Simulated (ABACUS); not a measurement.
# PbF2 (Fluorocronite) (Fm-3m) in ABACUS: a series of runs

The runs below take PbF2 (Fluorocronite) through equation of state, band structure, with LDA, r2SCAN.

Everything below comes from runs of ABACUS 3.10.1. Logs are shortened: lines on timing, memory, paths and dates and some standing lists are left out, and cuts for length are marked.

### Step 1. Starting point

The structure is cubic, space group Fm-3m (No. 225). Conventional cell: a = 5.927 Å, b = 5.927 Å, c = 5.927 Å, α = 90.00°, β = 90.00°, γ = 90.00°. Pb (site symmetry m-3m) has 8 F at 2.57 Å as nearest neighbours. F (site symmetry -43m) is surrounded by 4 Pb at 2.57 Å.

### Step 2. Equation of state, LDA, 16.31 Å³/atom (volume scaled by 0.94)

File INPUT:

```
INPUT_PARAMETERS
suffix              PbF2
calculation         scf
basis_type          pw
pseudo_dir          ./
latname             fcc
symmetry            1
dft_functional      pz
ecutwfc             40
pseudo_rcut         10
nspin               1
nbands              18
ks_solver           dav
smearing_method     fd
smearing_sigma      0.00367493
scf_thr             1e-08
scf_nmax            100
mixing_type         broyden
mixing_beta         0.7
cal_force           1
cal_stress          1
ecutrho             320
kpar                4
```

File STRU:

```
ATOMIC_SPECIES
Pb 207.2000 pb_lda_v1.uspp.F.UPF
F 18.9984 f_lda_v1.4.uspp.F.UPF

LATTICE_CONSTANT
10.9723552231

ATOMIC_POSITIONS
Direct

Pb
0.0
1
0.0000000000 0.0000000000 0.0000000000 1 1 1

F
0.0
2
0.2500000000 0.2500000000 0.2500000000 1 1 1
0.7500000000 0.7500000000 0.7500000000 1 1 1
```

File KPT:

```
K_POINTS
0
Gamma
6 6 6 0 0 0
```

Potentials or basis: GBRV ultrasoft 1.5 LDA, plane waves.

Launch:

```sh
$ OMP_NUM_THREADS=1 mpirun -np 4 abacus > log
```

running log:

```text
ABACUS v3.10.1

               Atomic-orbital Based Ab-initio Computation at UStc

 ------------------------------------------------------------------------------------

 READING GENERAL INFORMATION
                           global_out_dir = OUT.PbF2/
                           global_in_card = INPUT
                               pseudo_dir = ./
                              orbital_dir =
                                    DSIZE = 4
                                    GSIZE = 1

 READING UNITCELL INFORMATION
                                    ntype = 2
                  lattice constant (Bohr) = 10.9724
              lattice constant (Angstrom) = 5.80632

 READING ATOM TYPE 1
                               atom label = Pb
                      L=0, number of zeta = 1
                      L=1, number of zeta = 1
                      L=2, number of zeta = 1
             number of atom for this type = 1

 READING ATOM TYPE 2
                               atom label = F
                      L=0, number of zeta = 1
                      L=1, number of zeta = 1
                      L=2, number of zeta = 1
             number of atom for this type = 2

                        TOTAL ATOM NUMBER = 3
DIRECT COORDINATES
    atom                   x                   y                   z     mag                  vx                  vy                  vz
taud_Pb1            0.0000000000        0.0000000000        0.0000000000  0.0000        0.0000000000        0.0000000000        0.0000000000
taud_F1            0.2500000000        0.2500000000        0.2500000000  0.0000        0.0000000000        0.0000000000        0.0000000000
taud_F2            0.7500000000        0.7500000000        0.7500000000  0.0000        0.0000000000        0.0000000000        0.0000000000

                          Volume (Bohr^3) = 330.248
                             Volume (A^3) = 48.9376

 Lattice vectors: (Cartesian coordinate: in unit of a_0)
                 -0.5                  +0                +0.5
                   +0                +0.5                +0.5
                 -0.5                +0.5                  +0
 Reciprocal vectors: (Cartesian coordinate: in unit of 2 pi/a_0)
                   -1                  -1                  +1
                   +1                  +1                  +1
                   -1                  +1                  -1
 The esolver type has been set to : ksdft_pw

                PAO radial cut off (Bohr) = 10

 Read in pseudopotential file is pb_lda_v1.uspp.F.UPF
                     pseudopotential type = US
          exchange-correlation functional = PZ
                 nonlocal core correction = 1
                        valence electrons = 14
                                     lmax = 2
                           number of zeta = 3
                     number of projectors = 6
                           L of projector = 0
                           L of projector = 0
                           L of projector = 1
                           L of projector = 1
                           L of projector = 2
                           L of projector = 2
                PAO radial cut off (Bohr) = 10

 Read in pseudopotential file is f_lda_v1.4.uspp.F.UPF
                     pseudopotential type = US
          exchange-correlation functional = PZ
                 nonlocal core correction = 0
                        valence electrons = 7
                                     lmax = 1
                           number of zeta = 2
                     number of projectors = 4
                           L of projector = 0
                           L of projector = 0
                           L of projector = 1
                           L of projector = 1
     initial pseudo atomic orbital number = 17

 SETUP THE ELECTRONS NUMBER
            electron number of element Pb = 14
      total electron number of element Pb = 14
             electron number of element F = 7
       total electron number of element F = 14
            AUTOSET number of electrons:  = 28
                           occupied bands = 14
                                   NBANDS = 18
                                   NLOCAL = 27

%%%%%%%%%%%%%%%%%%%%%%%%%%%%%%%%%%%%%%%%%%%%%%%%%%%%%%%%%%%%%%%%%%%%%%%%%%%%%%%%%%%%%%%%%%%%%%%%%%%%%%%%%%
 Warning: the number of valence electrons in pseudopotential > 4 for Pb: [Xe] 4f14 5d10 6s2 6p2
 Pseudopotentials with additional electrons can yield (more) accurate outcomes, but may be less efficient.
 If you're confident that your chosen pseudopotential is appropriate, you can safely ignore this warning.
%%%%%%%%%%%%%%%%%%%%%%%%%%%%%%%%%%%%%%%%%%%%%%%%%%%%%%%%%%%%%%%%%%%%%%%%%%%%%%%%%%%%%%%%%%%%%%%%%%%%%%%%%%

 SETUP THE PLANE WAVE BASIS
 energy cutoff for charge/potential (unit:Ry) = 160
            fft grid for charge/potential = [ 32, 32, 32 ]
                        fft grid division = [ 1, 1, 1 ]
        big fft grid for charge/potential = [ 45, 45, 45 ]
                                     nbxx = 91125
                                     nrxx = 32768

 SETUP PLANE WAVES FOR CHARGE/POTENTIAL
                    number of plane waves = 11191
                         number of sticks = 661

 PARALLEL PW FOR CHARGE/POTENTIAL
     PROC   COLUMNS(POT)             PW
        1            661          11191
 --------------- sum -------------------
        1            661          11191
                            number of |g| = 164
                                  max |g| = 484
                                  min |g| = 0

 energy cutoff for dense charge/potential (unit:Ry) = 320
      fft grid for dense charge/potential = [ 45, 45, 45 ]
                                     nrxx = 91125

 SETUP PLANE WAVES FOR dense CHARGE/POTENTIAL
                    number of plane waves = 31879
                         number of sticks = 1333

 PARALLEL PW FOR dense CHARGE/POTENTIAL
     PROC   COLUMNS(POT)             PW
        1           1333          31879
 --------------- sum -------------------
        1           1333          31879
                            number of |g| = 327
                                  max |g| = 972
                                  min |g| = 0

----------- Double Check Mixing Parameters Begin ------------
mixing_type: broyden
mixing_beta: 0.7
mixing_gg0: 1
mixing_gg0_min: 0.1
mixing_ndim: 8
----------- Double Check Mixing Parameters End ------------

 LATTICE VECTORS: (CARTESIAN COORDINATE: IN UNIT OF A0)
                 -0.5                  +0                +0.5
                   +0                +0.5                +0.5
                 -0.5                +0.5                  +0
                       right hand lattice = 1
                                   NORM_A = 0.707107
                                   NORM_B = 0.707107
                                   NORM_C = 0.707107
                           ALPHA (DEGREE) = 60
                           BETA  (DEGREE) = 60
                           GAMMA (DEGREE) = 60

 The lattice vectors have been changed (STRU_SIMPLE.cif)

(for optimal symmetric configuration:)
                             BRAVAIS TYPE = 3
                     BRAVAIS LATTICE NAME = 03. Cubic F (face-centered)
                                    ibrav = 3
                                    IBRAV = 3
                                  BRAVAIS = FACE CENTERED CUBIC
                       LATTICE CONSTANT A = 1
Original cell was already a primitive cell.
                        ROTATION MATRICES = 48
              PURE POINT GROUP OPERATIONS = 48
                   SPACE GROUP OPERATIONS = 48
                              POINT GROUP = O_h
               POINT GROUP IN SPACE GROUP = O_h

 SETUP K-POINTS
                                    nspin = 1
                   Input type of k points = Monkhorst-Pack(Gamma)
                                   nkstot = 216
                       right hand lattice = 1
(for reciprocal lattice: )
                             BRAVAIS TYPE = 2
                     BRAVAIS LATTICE NAME = 02. Cubic I (body-centered)
                                    ibrav = 2
                       right hand lattice = 1
(for k-lattice: )
                             BRAVAIS TYPE = 2
                     BRAVAIS LATTICE NAME = 02. Cubic I (body-centered)
                                    ibrav = 2
                       right hand lattice = 1
                        ROTATION MATRICES = 48
                               nkstot_ibz = 16
K-POINTS REDUCTION ACCORDING TO SYMMETRY
     IBZ    DIRECT_X    DIRECT_Y    DIRECT_Z  WEIGHT  ibz2bz
       1  0.00000000  0.00000000  0.00000000  0.0046       0
       2  0.16666667  0.16666667  0.16666667  0.0370       1
       3  0.33333333  0.33333333  0.33333333  0.0370       2
       4  0.50000000  0.50000000  0.50000000  0.0185       3
       5  0.16666667  0.16666667  0.00000000  0.0278       7
       6  0.33333333  0.33333333  0.16666667  0.1111       8
[... 8 lines left out ...]
      15  0.50000000  0.33333333 -0.33333333  0.1111      52
      16  0.50000000  0.33333333 -0.16666667  0.0556      58

                               nkstot now = 16
[... K-POINTS DIRECT COORDINATES: 16 rows ...]

           k-point number in this process = 4
       minimum distributed K point number = 4
[... stars of the k points ...]

[... K-POINTS CARTESIAN COORDINATES: 4 rows ...]

[... K-POINTS DIRECT COORDINATES: 4 rows ...]

 SETUP PLANE WAVES FOR WAVE FUNCTIONS
     energy cutoff for wavefunc (unit:Ry) = 40
              fft grid for wave functions = [ 32, 32, 32 ]
                    number of plane waves = 1807
                         number of sticks = 199

 PARALLEL PW FOR WAVE FUNCTIONS
     PROC   COLUMNS(POT)             PW
        1            199           1807
 --------------- sum -------------------
        1            199           1807

 SETUP NONLOCAL PSEUDOPOTENTIALS IN PLANE WAVE BASIS
 Pb non-local projectors:
 projector 1 L=0
 projector 2 L=0
 projector 3 L=1
 projector 4 L=1
 projector 5 L=2
 projector 6 L=2
 F non-local projectors:
 projector 1 L=0
 projector 2 L=0
 projector 3 L=1
 projector 4 L=1
      TOTAL NUMBER OF NONLOCAL PROJECTORS = 34

 Init Non-Local PseudoPotential table :
 Init Non-Local-Pseudopotential done.

                                     npwx = 1411

 Make real space PAO into reciprocal space.
       max mesh points in Pseudopotential = 789
     dq(describe PAO in reciprocal space) = 0.01
                                    max q = 763

 number of pseudo atomic orbitals for Pb is 3
WARNING: norm of atomic wavefunction # 3 of atomic type Pb is 0.999552, renormalized

 number of pseudo atomic orbitals for F is 2

 -------------------------------------------
 SELF-CONSISTENT
 -------------------------------------------
                                 init_chg = atomic

 PW ALGORITHM --------------- ION=   1  ELEC=   1--------------------------------

 Density error is 0.403967037108
                          Error Threshold = 0.01
----------------------------------------------------------
     Energy           Rydberg                 eV
----------------------------------------------------------
 E_KohnSham     -261.1669595966      -3553.3587798502
 E_Harris       -256.5553257781      -3490.6142828281
 E_Fermi        0.4140187064         5.6330134863
----------------------------------------------------------
[... 87 lines left out ...]
 Density error is 5.26943777147e-09
                          Error Threshold = 3.74502660047e-10
----------------------------------------------------------
     Energy           Rydberg                 eV
----------------------------------------------------------
 E_KohnSham     -261.3389588868      -3555.6989502479
 E_KS(sigma->0) -261.3389588868      -3555.6989502479
 E_Harris       -261.3385510362      -3555.6934011562
 E_band         -7.9543399767        -108.2243475119
 E_one_elec     -77.4252879737       -1053.4250857329
 E_Hartree      58.7717830842        799.6311315647
 E_xc           -81.4527799920       -1108.2219258315
 E_Ewald        -161.2326740053      -2193.6830702482
 E_entropy(-TS) 0.0000000000         0.0000000000
 E_descf        0.0000000000         0.0000000000
 E_exx          0.0000000000         0.0000000000
 E_Fermi        0.5845257099         7.9528802816
----------------------------------------------------------

 charge density convergence is achieved
 final etot is -3555.6989502 eV
 EFERMI = 7.9528802816 eV

 STATE ENERGY(eV) AND OCCUPATIONS    NSPIN == 1
 1/4 kpoint (Cartesian) = 0.0000 0.0000 0.0000 (1411 pws)
       1       -15.5259     0.00925926
       2       -14.7319     0.00925926
       3       -8.65306     0.00925926
       4       -8.65306     0.00925926
       5       -8.65306     0.00925926
       6       -8.54626     0.00925926
[... 10 lines left out ...]
      17        12.3388    7.43314e-41
      18        15.6386    1.61962e-69
[... 44 lines left out ...]
       3       -8.62034      0.0370370
       4       -8.62034      0.0370370
       5       -8.51838      0.0370370
       6       -8.51838      0.0370370
[... 10 lines left out ...]
      17        13.4095    1.48888e-49
      18        15.7101    1.54841e-69

------------------------------------------------------------------------------------------
 TOTAL-FORCE (eV/Angstrom)
------------------------------------------------------------------------------------------
                       Pb1         0.0000000000         0.0000000000         0.0000000000
                        F1         0.0000000000         0.0000000000         0.0000000000
                        F2         0.0000000000         0.0000000000         0.0000000000
------------------------------------------------------------------------------------------

----------------------------------------------------------------
 TOTAL-STRESS (KBAR)
----------------------------------------------------------------
        -3.2380295784         0.0000000000         0.0000000000
         0.0000000000        -3.2380295784        -0.0000000000
         0.0000000000        -0.0000000000        -3.2380295784
----------------------------------------------------------------
 TOTAL-PRESSURE: -3.238030 KBAR

 --------------------------------------------
 !FINAL_ETOT_IS -3555.6989502479364091 eV
 --------------------------------------------
```

Run time: 9.2 s. Hardware: 4 MPI ranks of Intel Xeon 6975P-C (Granite Rapids), shared host; peak memory 0.72 GiB.

Results:

- Free energy: -3555.6990 eV
- Pressure: -0.3 GPa
- Band gap on the k mesh: 4.27 eV, indirect (least direct gap 4.40 eV)

Caveat: spin-orbit coupling is left out, which as a rule narrows the gap of such compounds by several tenths of an eV.

### Step 3. Equation of state, LDA, 17.01 Å³/atom (volume scaled by 0.98)

INPUT is that of step 2.

Changes to STRU since step 2:

```diff
@@ -5,3 +5,3 @@
 LATTICE_CONSTANT
-10.9723552231
+11.1258346144
```

KPT is that of step 2.

Potentials or basis: GBRV ultrasoft 1.5 LDA, plane waves.

Launch:

```sh
$ OMP_NUM_THREADS=1 mpirun -np 4 abacus > log
```

It took 12 s on 4 MPI ranks of Intel Xeon 6975P-C (Granite Rapids), shared host; peak memory 0.76 GiB.

The run converged. Its results:

| Quantity | Value |
| --- | --- |
| Free energy | -3555.6769 eV |
| Pressure | -3.6 GPa |
| Band gap on the k mesh | 4.27 eV, indirect (least direct gap 4.41 eV) |

Caveat: spin-orbit coupling is left out, which as a rule narrows the gap of such compounds by several tenths of an eV.

### Step 4. Equation of state, LDA, 17.70 Å³/atom (volume scaled by 1.02)

INPUT is that of step 3.

Changes to STRU since step 3:

```diff
@@ -5,3 +5,3 @@
 LATTICE_CONSTANT
-11.1258346144
+11.2751924986
```

KPT is that of step 3.

Launch:

```sh
$ OMP_NUM_THREADS=1 mpirun -np 4 abacus > log
```

It took 13 s on 4 MPI ranks of Intel Xeon 6975P-C (Granite Rapids), shared host; peak memory 0.8 GiB.

Results (log left out):

```yaml
Free_energy: -3555.6164 eV
Pressure: -6.2 GPa
Band_gap_on_the_k_mesh: 4.26 eV, indirect (least direct gap 4.41 eV)
```

Caveat: spin-orbit coupling is left out, which as a rule narrows the gap of such compounds by several tenths of an eV.

### Step 5. Equation of state, LDA, 18.39 Å³/atom (volume scaled by 1.06)

INPUT is that of step 4.

Changes to STRU since step 4:

```diff
@@ -5,3 +5,3 @@
 LATTICE_CONSTANT
-11.2751924986
+11.4206949016
```

KPT is that of step 4.

Launch:

```sh
$ OMP_NUM_THREADS=1 mpirun -np 4 abacus > log
```

Wall time 13 s (4 MPI ranks of Intel Xeon 6975P-C (Granite Rapids), shared host); peak memory 0.8 GiB.

It converged, with:

- Free energy: -3555.5258 eV
- Pressure: -8.2 GPa
- Band gap on the k mesh: 4.23 eV, indirect (least direct gap 4.40 eV)

Caveat: spin-orbit coupling is left out, which as a rule narrows the gap of such compounds by several tenths of an eV.

### Step 6. Equation of state, LDA

Potentials or basis: GBRV ultrasoft 1.5 LDA, plane waves.

This step only gathers the single runs of the series.

Results:

- Equilibrium volume: 16.32 Å³/atom (rough: see the caveat)
- Bulk modulus: 88 GPa (rough)

Energy against volume, from the lowest point:
| volume (Å³/atom) | energy (meV/atom) |
| --- | --- |
| 16.313 | 0.00 |
| 17.007 | 7.34 |
| 17.701 | 27.50 |
| 18.395 | 57.70 |

Caveat: the minimum lies near or beyond the end of the volumes run. Spin-orbit coupling is left out, which matters for the levels of Pb.

### Step 7. Band structure, r2SCAN

File INPUT:

```
INPUT_PARAMETERS
suffix              PbF2
calculation         nscf
basis_type          pw
pseudo_dir          ./
symmetry            -1
dft_functional      MGGA_X_R2SCAN+MGGA_C_R2SCAN
ecutwfc             97.0
pseudo_rcut         7
nspin               1
nbands              24
ks_solver           dav
smearing_method     fd
smearing_sigma      0.00367493
scf_thr             1e-08
scf_nmax            100
mixing_type         broyden
mixing_beta         0.7
mixing_tau          1
init_chg            file
pw_diag_thr         1e-07
out_band            1
kpar                4
```

File STRU:

```
ATOMIC_SPECIES
Pb 207.2000 Pb_ONCV_PBE-1.2.upf
F 18.9984 F_ONCV_PBE-1.2.upf

LATTICE_CONSTANT
1.8897261246

LATTICE_VECTORS
-2.9636600000 0.0000000000 2.9636600000
0.0000000000 2.9636600000 2.9636600000
-2.9636600000 2.9636600000 0.0000000000

ATOMIC_POSITIONS
Direct

Pb
0.0
1
0.0000000000 0.0000000000 0.0000000000 1 1 1

F
0.0
2
0.2500000000 0.2500000000 0.2500000000 1 1 1
0.7500000000 0.7500000000 0.7500000000 1 1 1
```

File KPT:

```
K_POINTS
12
Line
0.00000000 0.00000000 0.00000000 10 // G
0.50000000 0.00000000 0.50000000 10 // X
0.50000000 0.25000000 0.75000000 10 // W
0.37500000 0.37500000 0.75000000 10 // K
0.00000000 0.00000000 0.00000000 10 // G
0.50000000 0.50000000 0.50000000 10 // L
0.62500000 0.25000000 0.62500000 10 // U
0.50000000 0.25000000 0.75000000 10 // W
0.50000000 0.50000000 0.50000000 10 // L
0.37500000 0.37500000 0.75000000 1 // K
0.62500000 0.25000000 0.62500000 10 // U
0.50000000 0.00000000 0.50000000 1 // X
```

Potentials or basis: SG15 ONCV 1.2 PBE, plane waves.

Launch:

```sh
$ OMP_NUM_THREADS=1 mpirun -np 4 abacus > log
```

Run time: 60 s. Hardware: 4 MPI ranks of Intel Xeon 6975P-C (Granite Rapids), shared host; peak memory 0.68 GiB.

It converged, with:

```yaml
Band_gap_along_the_path: 5.04 eV, indirect (least direct gap 5.18 eV)
```

Levels at the corners of the path, in eV from the Fermi level:
```tsv
point	band 12	band 13	band 14	band 15	band 16	band 17
Γ	-5.19	-5.19	-5.19	3.99	3.99	3.99
X	-4.76	-4.76	-3.49	1.69	5.13	5.13
W	-4.84	-4.70	-3.35	3.33	3.33	4.70
K	-4.91	-4.78	-3.38	2.59	3.91	5.12
Γ	-5.19	-5.19	-5.19	3.99	3.99	3.99
L	-5.33	-5.33	-3.35	2.22	4.89	4.89
U	-4.91	-4.78	-3.38	2.59	3.91	5.12
W	-4.84	-4.70	-3.35	3.33	3.33	4.70
L	-5.33	-5.33	-3.35	2.22	4.89	4.89
K	-4.91	-4.78	-3.38	2.59	3.91	5.12
U	-4.91	-4.78	-3.38	2.59	3.91	5.12
X	-4.76	-4.76	-3.49	1.69	5.13	5.13
```

Caveat: the density is read from an earlier self-consistent run, whose mesh may be coarse; the potentials were made for another functional, which shifts forces and pressure; spin-orbit coupling is left out, which moves the levels of the heavy elements.
